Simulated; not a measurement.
**SmS: relaxation of cell and atoms with PBE+D3(BJ)**

Crystal: SmS.

```
Sm S
1.0
     0.00000    2.94000    2.94000
     2.94000    0.00000    2.94000
     2.94000    2.94000    0.00000
Sm S
1 1
Direct
  0.50000 0.50000 0.50000
  0.00000 0.00000 0.00000
```

| Quantity | Value |
| --- | --- |
| Program | unnamed code |
| Task | relaxation of cell and atoms |
| Functional | PBE |
| Dispersion | D3(BJ) |
| Potentials or basis | built-in PAW |
| Cutoff | 420 eV (not typed: the program's choice for these potentials) |
| k mesh | 8 × 8 × 8 |
| Occupations | fermi-dirac, width 0.05 eV |
| Spin | collinear spin, ferromagnetic start |
| Starting moments | [5.0, 0.0] μB |

```json
{
  "Relaxed volume": "23.49 Å³/atom",
  "Relaxed cell": "a = 4.050 Å, b = 4.050 Å, c = 4.050 Å, α = 60.00°, β = 60.00°, γ = 60.00°",
  "Space group after relaxing (to 0.05 Å)": "Fm-3m (No. 225)",
  "Energy gained by relaxing": "26.4 meV/atom",
  "Ionic steps": "5",
  "Pressure after relaxing": "0.0 GPa",
  "Band gap on the k mesh": "none (metal or under the smearing width)",
  "Net moment": "5.88 μB per cell",
  "Absolute moment": "6.01 μB per cell",
  "Site moments": "Sm +5.59; S -0.06 μB"
}
```

The path:
```
step  energy change (eV)  largest force (eV/Å)  volume (Å³)
   1              0.0000                0.0000        50.82
   2             -0.0439                0.0000        45.45
   3             -0.0533                0.0000        47.23
   4             -0.0537                0.0000        46.98
   5             -0.0527                0.0000        46.98
```

Final structure:
```
CELL_PARAMETERS angstrom
0.00000 2.86397 2.86397
2.86397 0.00000 2.86397
2.86397 2.86397 0.00000
ATOMIC_POSITIONS crystal
Sm 0.50000 0.50000 0.50000
S 0.00000 0.00000 0.00000
```

Levels at points of the mesh, in eV from the Fermi level:
Spin up:
```tsv
k point	band 10	band 11	band 12	band 13	band 14	band 15	band 16	band 17	band 18	band 19
(0.00, 0.00, 0.00)	-0.33	-0.33	-0.17	0.38	0.38	0.38	0.85	0.85	0.85	1.58
(0.00, 0.00, -0.50)	-0.50	-0.32	-0.30	-0.14	-0.14	0.03	3.38	3.52	3.89	3.89
(0.00, -0.50, -0.50)	-0.46	-0.33	-0.33	-0.18	0.05	0.11	0.11	3.13	4.10	5.10
```
Spin down:
```
             k point  band 6  band 7  band 8  band 9  band 10  band 11
  (0.00, 0.00, 0.00)   -2.67   -2.67   -2.67    1.57     1.57     1.57
 (0.00, 0.00, -0.50)   -5.47   -4.08   -4.08    2.54     3.36     3.36
(0.00, -0.50, -0.50)   -3.64   -2.94   -2.94   -0.61     3.33     3.45
```

It took 11 s on 2 threads of Arm Neoverse V2, with other jobs on the host, peak memory 0.37 GiB.

Caveat: the magnetic or orbital state may not be the lowest; the plane-wave basis is chosen anew once the cell has moved, so the energies of steps on either side of that aren't comparable; spin-orbit coupling is left out, which moves the levels of the heavy elements; without U or exact exchange the f levels are misplaced, which can close gaps and shift moments and volumes; pairwise dispersion overbinds metals, which lowers pressure and volume. With open d or f shells a metallic result of PBE can be an artefact of self-interaction; +U or a hybrid may open a gap.
